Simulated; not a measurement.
**SiC (Moissanite 3C): equation of state with revPBE0**

Crystal: SiC (Moissanite 3C).

```
CELL_PARAMETERS angstrom
0.00000 2.17900 2.17900
2.17900 0.00000 2.17900
2.17900 2.17900 0.00000
ATOMIC_POSITIONS crystal
Si 0.00000 0.00000 0.00000
C 0.75000 0.75000 0.75000
```

```yaml
Program: an electronic-structure code
Task: equation of state
Functional: revPBE0
Potentials_or_basis: built-in PAW
Cutoff: 420 eV
Density_cutoff: 1680 eV
k_mesh: 5 × 5 × 5
Occupations: fermi-dirac, width 0.05 eV
Spin: no spin polarisation
```

```
Equilibrium volume                      : 10.36 Å³/atom
Bulk modulus                            : 230 GPa
Pressure derivative of the bulk modulus : 3.9 (rough: it moves with the points fitted)
```

Energy against volume, from the lowest point:
| volume (Å³/atom) | energy (meV/atom) |
| --- | --- |
| 9.725 | 31.32 |
| 9.932 | 13.88 |
| 10.139 | 3.59 |
| 10.346 | 0.00 |
| 10.553 | 2.35 |
| 10.760 | 10.17 |
| 10.967 | 22.82 |

All runs of the series together: 27 s on 2 threads of Arm Neoverse V1, on a shared host.

Caveat: the k mesh is coarse (spacing up to 0.50 Å⁻¹), so the values aren't converged; the potentials were made for another functional, which shifts forces and pressure.
